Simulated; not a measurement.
# Na2S: distorted cells

Computed with DFT PBEsol, scalar-relativistic, plane waves, PAW.

Settings: cutoff 420 eV, Γ-centred mesh 8×8×8 on the computed 3-atom cell, Gaussian smearing of 0.02 eV; no spin polarisation.

Reference cell:

```yaml
crystal:
  lattice:
    - [0.00000, 3.26300, 3.26300]
    - [3.26300, 0.00000, 3.26300]
    - [3.26300, 3.26300, 0.00000]
  atoms:
    - { symbol: Na, position: [0.25000, 0.25000, 0.25000] }
    - { symbol: Na, position: [0.75000, 0.75000, 0.75000] }
    - { symbol: S, position: [0.00000, 0.00000, 0.00000] }
```

Each variant moves atoms of this cell by the vectors given, if any (Å), and then applies a symmetric strain (tensor components, Cartesian axes). The reference cell isn't relaxed at this level. Energies are per atom at zero smearing, counted from the reference cell. Pressure is positive in compression.

1. strain (xx yy zz yz xz xy, %) 3.55 3.55 3.55 0.00 0.00 0.00
2. strain (xx yy zz yz xz xy, %) 0.22 0.22 0.22 0.00 0.00 0.00
3. strain (xx yy zz yz xz xy, %) -1.98 -3.55 -5.29 0.00 6.00 0.00; moves: Na1 (0.000, -0.172, 0.000); Na2 (0.000, -0.022, 0.000); S3 (0.000, 0.194, 0.000)
4. strain (xx yy zz yz xz xy, %) 4.76 4.76 4.76 0.00 0.00 0.00
5. strain (xx yy zz yz xz xy, %) -0.61 -0.61 -0.61 2.00 -2.00 -2.00; moves: Na1 (-0.049, 0.049, 0.049); Na2 (-0.032, 0.032, 0.032); S3 (0.081, -0.081, -0.081)
6. no strain; moves: S3 (0.000, 0.090, 0.000)
7. strain (xx yy zz yz xz xy, %) 7.05 5.55 0.30 0.96 0.00 0.00; moves: Na1 (0.056, 0.024, 0.014); Na2 (-0.056, 0.024, 0.014); S3 (0.000, -0.048, -0.027)
8. strain (xx yy zz yz xz xy, %) -1.36 -1.36 -1.36 6.00 6.00 -6.00; moves: Na1 (0.038, 0.038, -0.038); Na2 (0.043, 0.043, -0.043); S3 (-0.082, -0.082, 0.082)
9. strain (xx yy zz yz xz xy, %) 2.63 1.58 3.63 -1.86 -3.00 2.49; moves: Na1 (-0.166, -0.156, -0.198); Na2 (-0.073, 0.067, 0.071); S3 (0.240, 0.089, 0.127)
10. strain (xx yy zz yz xz xy, %) -0.19 -0.19 -0.19 0.00 0.00 0.00
11. no strain; moves: Na2 (0.128, 0.064, 0.347)
12. strain (xx yy zz yz xz xy, %) 1.66 -0.11 -0.95 -1.11 -3.00 -1.50; moves: Na1 (0.016, 0.003, 0.022); Na2 (-0.023, -0.024, -0.018); S3 (0.007, 0.021, -0.005)

The reference cell has pressure -0.32 GPa, largest force 0.000 eV/Å and gap 2.39 eV.

```tsv
variant	ΔE (meV/atom)	P (GPa)	largest force (eV/Å)	gap on mesh (eV)	space group
1	25.7	-2.67	0.00	2.08	Fm-3m
2	?	?	?	?	?
3	?	?	?	?	?
4	?	?	?	?	?
5	24.7	0.80	0.53	2.37	R3m
6	3.8	-0.23	0.25	2.39	I4mm
7	46.1	-2.90	0.12	1.95	Cm
8	166.8	4.30	2.27	2.15	R3m
9	201.7	1.37	2.48	1.99	P1
10	-0.2	-0.16	0.00	2.41	Fm-3m
11	?	?	?	?	?
12	8.2	-0.37	0.10	2.26	P1
```

Give the withheld rows.

```csv
variant,ΔE (meV/atom),P (GPa),largest force (eV/Å),gap on mesh (eV),space group
2,0.4,-0.50,0.00,2.37,Fm-3m
3,105.3,5.14,1.25,2.42,C2
4,42.5,-3.22,0.00,1.98,Fm-3m
11,57.2,0.63,1.03,2.27,P1
```

Timing: 13 timed runs behind this (PBEsol single point; inputs of 3 atoms) took 1 to 17 s of wall time each (median 3.2 s), on one thread (processor not recorded). The program was a development build.
